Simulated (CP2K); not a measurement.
YSb in CP2K: the effect of Hubbard term

The system is YSb.

```xyz
2
Lattice="4.3770 0.0000 0.0000 2.1885 3.7906 0.0000 2.1885 1.2635 3.5738" Properties=species:S:1:pos:R:3 pbc="T T T"
Sb    0.0000    0.0000    0.0000
Y     4.3770    2.5271    1.7869
```

Alike in all runs:

```yaml
Program: CP2K 2026.2
Task: single point
Functional: PBE
Potentials_or_basis: GTH_POTENTIALS Sb GTH-PBE-q5, Y GTH-PBE-q11; DZVP-MOLOPT-SR-GTH basis
Density_cutoff: 6123 eV
k_mesh: 6 × 6 × 6
Occupations: fermi-dirac, width 0.05 eV
Spin: no spin polarisation
SCF_solver: diagonalisation with k points
Quickstep_method: GPW
EPS_DEFAULT: 1.0E-9
EPS_SCF: 1.0E-6
MAX_SCF: 100
SCF_GUESS: ATOMIC
k_points_reduced_by_the_point_group: yes
Mesh_centred_on_Gamma: yes
```

```csv
Hubbard term,gap on the mesh (eV)
none,none
Y d U = 2.0 eV,none
Y d U = 4.0 eV,none
Y d U = 6.0 eV,?
Y d U = 8.0 eV,0.44
```

Question: What does the run with Hubbard term Y d U = 6.0 eV give?

Answer: gap on the mesh 0.06 eV.

Caveats: the basis of atomic orbitals isn't converged, which shifts pressures, moduli and gaps; this program's U acts on Mulliken populations of all basis functions of the shell, so it isn't the U of plane-wave codes (some runs); energies scatter by some meV and the pressure isn't listed (some runs); the U is typed as a test and isn't derived for this compound (some runs); U without spin polarisation on a metal has little footing (some runs); spin-orbit coupling is left out, which moves the levels of the heavy elements (some runs); the run breaks the cell's symmetry a little (some runs).

A k mesh can miss the band edges.

A gap of «none» marks a metal or a gap under the smearing width.

Wall times with 2 atoms in the input: PBE single point, 47 s; PBE+U single point (4 runs), 48 to 50 s each. They ran on one thread of Arm Neoverse V1. Launch command: `OMP_NUM_THREADS=1 cp2k.psmp -i ysb_scf.inp -o ysb_scf.out`. The times give a sense of scale, and aren't a controlled comparison. The hosts were shared with other jobs, which can slow a run.
